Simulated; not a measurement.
The elements of this relaxed crystal are hidden behind letters.

```
lattice vectors (Å)
   5.5129    0.0000    0.0000
   0.0000    4.0184    0.0000
   0.0000    0.0000    8.2892
fractional positions
X 0.8379 0.2500 0.8977
X 0.3379 0.2500 0.6023
X 0.1621 0.7500 0.1023
X 0.6621 0.7500 0.3977
Z 0.8533 0.2500 0.5743
Z 0.3533 0.2500 0.9257
Z 0.1467 0.7500 0.4257
Z 0.6467 0.7500 0.0743
Z 0.9078 0.2500 0.2343
Z 0.4078 0.2500 0.2657
Z 0.0922 0.7500 0.7657
Z 0.5922 0.7500 0.7343
```

Level of theory: DFT PBE, scalar-relativistic, plane waves, PAW. Plane waves to 420 eV, an 8×10×6 mesh through Γ for the 12-atom cell and 0.10 eV Gaussian smearing; no spin polarisation.

* Space group: Pnma (No. 62)
* Conventional cell: a = 5.513 Å, b = 4.018 Å, c = 8.289 Å
* Volume per atom: 15.30 Å³
* Density: 13.99 g/cm³
* Energy over the elements: −0.58 eV/atom
* Gap on the 8×10×6 mesh of the 12-atom cell: 0 eV (a metal)

Energies are uncorrected and count from the elements' standard states at the same level.

Question: X is a d-block element of period 6 and Z is a d-block element of period 5. Which elements are they?

Answer: X = Ta, Z = Rh, so the formula is TaRh2. Density times volume gives a mean mass of 13.99 × 15.30/1.6605 = 128.9 u per atom, and this set has 128.9 u. Ta is surrounded by 10 Rh at 2.68–2.85 Å, 2 Ta at 3.18 Å and 2 Ta at 3.69 Å; around Rh on its first site lie 5 Ta at 2.68–2.85 Å and 7 Rh at 2.80–2.88 Å; Rh on its second site is surrounded by 5 Ta at 2.68–2.82 Å and 7 Rh at 2.77–2.88 Å. Other sets within the hints have nearly the same mass, so mass alone doesn't settle it; this one was computed.

Spin–orbit coupling, which can matter for Ta, is left out. A later test with randomly moved atoms came back to the same energy, though modes that don't fit the test's cell weren't probed.

Wall time of the runs with 12 atoms in the input, where recorded: PBE single point (2 runs), 6.9 to 35 s each; PBE cell relaxation (2 runs), 36 s to 7 min each. They ran on 4 threads of Intel Xeon Platinum 8175M (Skylake/Cascade Lake). Launch command: `dft run input.yaml --threads 4 --pin off --max-ram 8192MiB --backend cpu --events-out ev --progress --plain --runs-dir out`. This isn't a like-for-like benchmark. The hosts were shared with other jobs. The program was a development build.
